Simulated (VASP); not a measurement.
Runs of VASP 6.6.1 on HfS2. The structure is trigonal, space group P-3m1 (No. 164). Conventional cell: a = 3.640 Å, b = 3.640 Å, c = 6.056 Å, α = 90.00°, β = 90.00°, γ = 120.00°. Hf (site symmetry -3m) has 6 S at 2.54 Å as nearest neighbours. Around S (site symmetry 3m) lie 3 Hf at 2.54 Å. The cell is a database's computed one.

```tsv
task	level	potentials or basis	spin	cell	k mesh	cutoff (eV)	smearing	optimiser	grid for exact exchange (PRECFOCK)	exchange at q = 0	other keys	mesh quality	gap on the mesh (eV)	pressure (GPa)	largest force (eV/Å)
relaxation of cell and atoms	LDA	VASP PAW LDA potentials, release 64 (Hf_pv, S)	off	relaxed from: volume scaled by 0.96	8 × 8 × 5	600	fermi-dirac 0.05 eV	FIRE	-	-	-	not flagged	0.64	0.1	0.01
density of states	B3LYP	VASP PAW PBE potentials, release 64 (Hf_pv, S)	off	volume scaled by 1.08	3 × 3 × 2	520	gaussian 0.02 eV	-	Fast	truncated	k = 3 × 3 × 2	coarse	2.70	(c)	(a)
dielectric tensor	BEEF-vdW	VASP PAW PBE potentials, release 64 (Hf_pv, S)	off	as given	8 × 8 × 5	520	fermi-dirac 0.02 eV	-	-	-	-	not flagged	(b)	-	-
density of states	MS2	VASP PAW PBE potentials, release 64 (Hf_pv, S)	off	as given	8 × 8 × 5	520	tetrahedron	-	-	-	EDIFF = 1e-05	not flagged	1.40	-0.7	0.05
```

Task: Fill in the values left out.

Result: (a) 0.86; (b) 1.32; (c) -3.5.

Caveats: some runs use coarse meshes; spin-orbit coupling is left out, which moves the levels of the heavy elements; an odd mesh through Γ misses points on the zone boundary, where band edges often lie; the PAW data sets were made with another functional, which shifts forces and pressure a little (some runs); this functional lacks dispersion, which binds the layers, so the pressure and a relaxed spacing across them are unreliable (some runs).

A k mesh can miss the band edges, and the runs leave out spin-orbit coupling on Hf.

Runs at the PBE level aren't shown here.

Timing: 4 timed runs behind this (inputs of 3 atoms) needed 2.5 to 24 min of wall time each, on one MPI rank of Intel Xeon Platinum 8488C (Sapphire Rapids). Among them: LDA cell relaxation, 23 min. Launch command of the longest: `mpirun -np 1 vasp_std > vasp.out`. The hosts were shared with other jobs.
